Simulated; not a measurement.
The system is AgAu.

```xyz
2
Lattice="1.4576 0.8415 4.7306 -1.4576 0.8415 4.7306 0.0000 -1.6831 4.7306" Properties=species:S:1:pos:R:3 pbc="T T T"
Au    0.0000    0.0000    7.0960
Ag    0.0000    0.0000    0.0000
```

The cell comes from a database or a generator and needn't be the stable form of this composition.

| Property | Result |
| --- | --- |
| Program | unnamed code |
| Task | relaxation of cell and atoms |
| Functional | PBE0 |
| Potentials or basis | built-in PAW |
| Cutoff | 420 eV (not typed: the program's choice for these potentials) |
| k mesh | 6 × 6 × 6 |
| Occupations | fermi-dirac, width 0.05 eV |
| Spin | no spin polarisation |

At the start: volume 17.41 Å³/atom.

Task: Where does the relaxation end?

Result: It ends after 6 steps and the volume is 17.67 Å³/atom (+1.5 %); space group R-3m (No. 166, to 0.05 Å).

The path:
| step | energy change (eV) | largest force (eV/Å) | volume (Å³) |
| --- | --- | --- | --- |
| 1 | 0.0000 | 0.0000 | 34.82 |
| 2 | -0.0012 | 0.0000 | 36.28 |
| 3 | -0.0099 | 0.0000 | 35.54 |
| 4 | -0.0105 | 0.0000 | 35.31 |
| 5 | -0.0107 | 0.0000 | 35.34 |
| 6 | -0.0112 | 0.0000 | 35.34 |

Final structure:
```cif
data_structure
_symmetry_space_group_name_H-M 'P 1'
_symmetry_Int_Tables_number 1
_cell_length_a 4.9631
_cell_length_b 4.9631
_cell_length_c 4.9631
_cell_angle_alpha 34.690
_cell_angle_beta 34.690
_cell_angle_gamma 34.690
_cell_volume 35.34
loop_
_atom_site_label
_atom_site_type_symbol
_atom_site_fract_x
_atom_site_fract_y
_atom_site_fract_z
_atom_site_occupancy
Au1 Au 0.50000 0.50000 0.50000 1
Ag1 Ag 0.00000 0.00000 0.00000 1
```

Caveat: the k mesh is coarse (spacing up to 0.42 Å⁻¹), so the values aren't converged, least of all with exact exchange; the plane-wave basis is chosen anew once the cell has moved, so the energies of steps on either side of that aren't comparable; the PAW data sets come from PBE, with cores solved anew for the run's functional, which leaves a small shift of forces and pressure.

Cost: a run of the PBE0 cell relaxation behind this (2 atoms in its input) needed 2.6 min (wall time) on 2 threads of Arm Neoverse V1, with a peak memory of 1.4 GiB. Launch command: `dft run input.yaml --threads 2 --pin off --max-ram 5632MiB --backend cpu --events-out ev --progress --plain --runs-dir out`. The host was shared, and the program was a development build.
